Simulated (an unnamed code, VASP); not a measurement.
# One calculation of MgTe, two programs

Contents of INCAR:

```
AGGAC    = 1.0          
AGGAX    = 1.0          
ALDAC    = 0.0          
ALDAX    = 1.0          
ALGO     = Normal         # electronic algorithm
EDIFF    = 1E-7           # SCF threshold, eV
ENCUT    = 520            # plane-wave cutoff, eV
GGA      = B5             # functional
ISIF     = 2              # what is computed and relaxed
ISMEAR   = -1             # smearing method
LASPH    = T              # aspherical terms in the spheres
LCHARG   = F              # write CHGCAR
LREAL    = F              # projectors in reciprocal space
LWAVE    = F              # write WAVECAR
NBANDS   = 16             # bands
NELM     = 100            # most SCF steps
PREC     = Accurate       # precision mode
SIGMA    = 0.05           # smearing width, eV
```

File KPOINTS:

```
k-points
0
Gamma
  7 7 4
```

The input POSCAR:

```
MgTe
1.0
    4.5200000000      0.0000000000      0.0000000000
   -2.2600000000      3.9144348251      0.0000000000
    0.0000000000      0.0000000000      7.3300000000
Te Mg
2 2
Direct
    0.6666666667      0.3333333333      0.8850000000
    0.3333333333      0.6666666667      0.3850000000
    0.6666666667      0.3333333333      0.5000000000
    0.3333333333      0.6666666667      0.0000000000
```

File KPOINTS_OPT:

```
path GMKGALHA,LM,KH
15
line-mode
reciprocal
 0.0000000000  0.0000000000  0.0000000000  G
 0.5000000000  0.0000000000  0.0000000000  M

 0.5000000000  0.0000000000  0.0000000000  M
 0.3333333333  0.3333333333  0.0000000000  K

 0.3333333333  0.3333333333  0.0000000000  K
 0.0000000000  0.0000000000  0.0000000000  G

 0.0000000000  0.0000000000  0.0000000000  G
 0.0000000000  0.0000000000  0.5000000000  A

 0.0000000000  0.0000000000  0.5000000000  A
 0.5000000000  0.0000000000  0.5000000000  L

 0.5000000000  0.0000000000  0.5000000000  L
 0.3333333333  0.3333333333  0.5000000000  H

 0.3333333333  0.3333333333  0.5000000000  H
 0.0000000000  0.0000000000  0.5000000000  A

 0.5000000000  0.0000000000  0.5000000000  L
 0.5000000000  0.0000000000  0.0000000000  M

 0.3333333333  0.3333333333  0.0000000000  K
 0.3333333333  0.3333333333  0.5000000000  H
```

File input.yaml:

```yaml
crystal:
  lattice:
    - [4.52, 0.0, 0.0]
    - [-2.26, 3.9144348251, 0.0]
    - [0.0, 0.0, 7.33]
  atoms:
    - { symbol: Te, position: [0.6666666667, 0.3333333333, 0.885] }
    - { symbol: Te, position: [0.3333333333, 0.6666666667, 0.385] }
    - { symbol: Mg, position: [0.6666666667, 0.3333333333, 0.5] }
    - { symbol: Mg, position: [0.3333333333, 0.6666666667, 0.0] }
hamiltonian:
  xc: blyp
  pseudopotentials: { kind: paw }
kpoints:
  mp_grid: { grid: [7, 7, 4] }
  band_path:
    path:
      - [[0.0, 0.0, 0.0], [0.5, 0.0, 0.0], [0.3333333333, 0.3333333333, 0.0], [0.0, 0.0, 0.0], [0.0, 0.0, 0.5], [0.5, 0.0, 0.5], [0.3333333333, 0.3333333333, 0.5], [0.0, 0.0, 0.5]]
      - [[0.5, 0.0, 0.5], [0.5, 0.0, 0.0]]
      - [[0.3333333333, 0.3333333333, 0.0], [0.3333333333, 0.3333333333, 0.5]]
    npoints: 14
scf:
  occupations: { method: fermi_dirac, width: 0.05 }
  n_extra_bands: 10
output:
  forces: true
  stress: true
  eigenvalues: true
  fatbands: false
  write_density: true
  write_potential: true
  elf: true
  volumetric_format: npy
```

Alike in both runs: task band structure; functional BLYP; k mesh 7 × 7 × 4; occupations fermi-dirac, width 0.05 eV; no spin polarisation.

|  | VASP | unnamed code |
| --- | --- | --- |
| version | VASP 6.6.1 | unnamed code |
| potentials or method | VASP PAW PBE potentials, release 64 (Te, Mg) | unnamed-code PAW |
| plane-wave cutoff (eV) | 520 | 420 |
| valence electrons in the cell | 16 | 52 |

|  | VASP | unnamed code | unnamed code less VASP |
| --- | --- | --- | --- |
| gap on the k mesh at the Fermi level (eV) | 2.67 | 2.65 | -0.021 |
| least direct gap on the mesh (eV) | 2.67 | 2.65 | -0.021 |
| gap along the band path (eV) | 2.67 | 2.65 | -0.021 |
| pressure (GPa) | 3.9 | 3.7 | -0.16 |
| largest component of the traceless stress (GPa) | 0.82 | 0.80 | -0.018 |
| rms of the force components (eV/Å) | 0.142 | 0.140 | -0.0020 |

Atom by atom the forces differ by 0.002 eV/Å (rms over components). The two sets of potentials don't hold the same shells in valence.

Caveats: spin-orbit coupling is left out, which moves the levels of the heavy elements; the PAW data sets were made with another functional, which shifts forces and pressure a little (VASP); the PAW data sets come from PBE, with cores solved anew for the run's functional, which leaves a small shift of forces and pressure (unnamed code). A hybrid or GW would open this gap; BLYP tends to underestimate it.

Cost of the runs:

|  | VASP | unnamed code |
| --- | --- | --- |
| wall time | not given | 24 s |
| run on | 1 core | 1 thread |
| processor | Intel Xeon Platinum 8488C (Sapphire Rapids) | Intel Xeon at 2.3 GHz |
| launch command | `mpirun -np 1 vasp_std > vasp.out` | `dft run input.yaml --threads 1 --pin off --max-ram 3584MiB --backend cpu --events-out ev --progress --plain --runs-dir out` |

Each run was timed once on a shared host, so it is rough. A run may also have computed things that aren't shown. The unnamed code was a development build.
